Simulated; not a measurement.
Input and command of a calculation (plane waves; scalar-relativistic PAW potentials unless the input names others):

```yaml
crystal:
  lattice:
    - [0.0, 3.8093938509, 3.8093938509]
    - [3.8093938509, 0.0, 3.8093938509]
    - [3.8093938509, 3.8093938509, 0.0]
  atoms:
    - { symbol: Hf, position: [0.5, 0.5, 0.5] }
    - { symbol: Hf, position: [0.75, 0.75, 0.75] }
    - { symbol: W, position: [0.125, 0.125, 0.125] }
    - { symbol: W, position: [0.625, 0.125, 0.125] }
    - { symbol: W, position: [0.125, 0.125, 0.625] }
    - { symbol: W, position: [0.125, 0.625, 0.125] }
basis:
  ecutrho_ratio: 8
kpoints:
  mp_grid: { grid: [8, 8, 8] }
hamiltonian:
  xc: pbe
scf:
  occupations: { method: gaussian, width: 0.1 }
output:
  forces: true
  eigenvalues: true
  stress: true
accuracy: high
```

```bash
dft run input.yaml --threads 1 --pin off --max-ram 2560MiB --backend cpu --events-out ev --progress --plain --runs-dir out
```

Abridged log:
```
Basis set: ecut = 420 eV, 2109 PW (Γ), exchange–correlation on 120×120×120 points (8 copies of the dense FFT grid, shifted against one another)
Bands: 65, of which v1, the nominal top of the filled ones, is band 54 counted from 1 (53 counted from 0)
Symmetry: 48 space group operations
k-points: 29 of 512
SCF iter   1: F=—  HF=-72983.012018 eV  |F-HF|=—  |Δ(HF+E_count)|=         —  Δρ=2.30e-3  dr2=4.53e-3  ethr=1.77e-3  ⟨swp⟩=4.8  Hψ=7004  notcnv=0  defer=1
SCF iter   2: F=—  HF=-72983.011697 eV  |F-HF|=—  |Δ(HF+E_count)|=   3.21e-4  Δρ=1.37e-3  dr2=1.76e-3  ethr=4.20e-6  ⟨swp⟩=2.0  Hψ=2485  notcnv=0  defer=4
SCF iter   3: F=—  HF=-72983.011696 eV  |F-HF|=—  |Δ(HF+E_count)|=   1.17e-6  Δρ=1.75e-4  dr2=2.54e-5  ethr=1.63e-6  ⟨swp⟩=2.0  Hψ=2231  notcnv=0  defer=4
SCF iter   4: F=—  HF=-72983.011692 eV  |F-HF|=—  |Δ(HF+E_count)|=   3.38e-6  Δρ=7.75e-5  dr2=5.82e-6  ethr=2.35e-8  ⟨swp⟩=2.0  Hψ=3233  notcnv=0  defer=4
SCF iter   5: F=—  HF=-72983.011688 eV  |F-HF|=—  |Δ(HF+E_count)|=   4.02e-6  Δρ=2.59e-5  dr2=1.05e-6  ethr=5.39e-9  ⟨swp⟩=2.0  Hψ=3227  notcnv=0  defer=4
SCF iter   6: F=-72983.011688 eV  HF=-72983.011688 eV  |F-HF|=2.57e-8  |Δ(HF+E_count)|=   5.69e-7  Δρ=9.00e-6  dr2=7.85e-8  ethr=9.26e-11  ⟨swp⟩=7.8  Hψ=8607  notcnv=0
SCF iter   7: F=—  HF=-72983.011688 eV  |F-HF|=—  |Δ(HF+E_count)|=   7.57e-9  Δρ=1.93e-6  dr2=4.17e-9  ethr=7.27e-11  ⟨swp⟩=2.2  Hψ=3107  notcnv=0
SCF iter   8: F=-72983.011688 eV  HF=-72983.011688 eV  |F-HF|=2.91e-11  |Δ(HF+E_count)|=  8.44e-10  Δρ=2.20e-7  dr2=3.38e-11  ethr=1.00e-12  ⟨swp⟩=3.2  Hψ=8347  notcnv=0
SCF 1 converged in 8 iterations: F = -72983.011688 eV  dr2 = 3.38e-11
SCF converged after 8 iterations
Free energy (F): -72983.011688 eV
Harris-Foulkes:  -72983.011688 eV  (|F-HF|=2.91e-11)
Internal energy: -72982.997262 eV  (E = F + TS)
E sigma→0 (E₀):  -72983.004475 eV
Entropy (-TS):   -0.014426 eV (-2.404 meV/atom)
Fermi energy:    20.388270 eV
--- Forces (eV/Å), atoms counted from 1 ---
  atom   1  Hf     0.00000000     0.00000000     0.00000000
  atom   2  Hf     0.00000000     0.00000000     0.00000000
  atom   3  W      0.00000000     0.00000000     0.00000000
  atom   4  W      0.00000000     0.00000000     0.00000000
  atom   5  W      0.00000000     0.00000000     0.00000000
  atom   6  W      0.00000000     0.00000000     0.00000000
--- Stress (GPa, compression-positive) ---
       -0.002376       0.000000       0.000000
        0.000000      -0.002376       0.000000
        0.000000       0.000000      -0.002376
  P = ⅓ Tr σ = -0.0024 GPa (-0.024 kbar)
```

Apart from outputs, empty bands and the relaxation, which only the reference makes, the input differs from a reference run on usual settings in basis.ecutrho_ratio: not typed → 8; accuracy: not typed → "high"; basis.ecutwfc: 420 → not typed. The reference, at the same geometry, ended its own course with pressure 0.00 GPa, largest force 0.000 eV/Å, no gap on the mesh. This run converged in 8 SCF iterations with an energy at zero smearing within 0.01 meV/atom of the reference's, pressure 0.00 GPa, largest force 0.000 eV/Å, no gap on the mesh.

Time: 26 s on 1 thread of Arm Neoverse N1, with other jobs on the host, peak memory 0.61 GiB.